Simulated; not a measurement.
**What spin–orbit coupling does to the bands of YSb**

```
Y Sb
1.0
     0.00000    3.10579    3.10579
     3.10579    0.00000    3.10579
     3.10579    3.10579    0.00000
Y Sb
1 1
Direct
  0.50000 0.50000 0.50000
  0.00000 0.00000 0.00000
```

Atom numbers follow the list: Y1, Sb2.

Structure from Materials Project entry mp-215 (possibly hypothetical), not relaxed further.

Levels of theory: DFT, PBE, all-electron LAPW, scalar-relativistic; DFT, PBE, all-electron LAPW, Dirac equation with spin-orbit coupling.

Numerical set-up: a Γ-centred 10×10×10 k mesh, Fermi–Dirac smearing of 0.05 eV, basis error target 0.25 meV/atom, no spin polarisation.

Levels between -6 and 1 eV, each run counted from its own valence-band top where it has a gap, else its Fermi level. Scalar levels are listed once for both spins; with the coupling every spinor state is counted. Levels near the edges of the range can cross them.

Problem. At Γ (0.000, 0.000, 0.000) the scalar-relativistic levels are 0.64 (×3). What are they with spin–orbit coupling?

Solution. 0.08 (×2), 0.89 (×4).

Problem. At W (0.500, 0.250, 0.750) the scalar-relativistic levels are -2.46 (×2), -2.28. What are they with spin–orbit coupling?

Solution. -2.66 (×2), -2.39 (×2), -2.21 (×2).

Problem. At X (0.500, 0.000, 0.500) the scalar-relativistic levels are -2.94, -0.81 (×2), -0.47. What are they with spin–orbit coupling?

Solution. -2.98 (×2), -1.05 (×2), -0.61 (×2), -0.49 (×2).

Timing: of two timed runs behind this (inputs of 2 atoms), the shorter needed 23 s of wall time and the longer 3.2 min, on one thread (processor not recorded). The program was a development build.
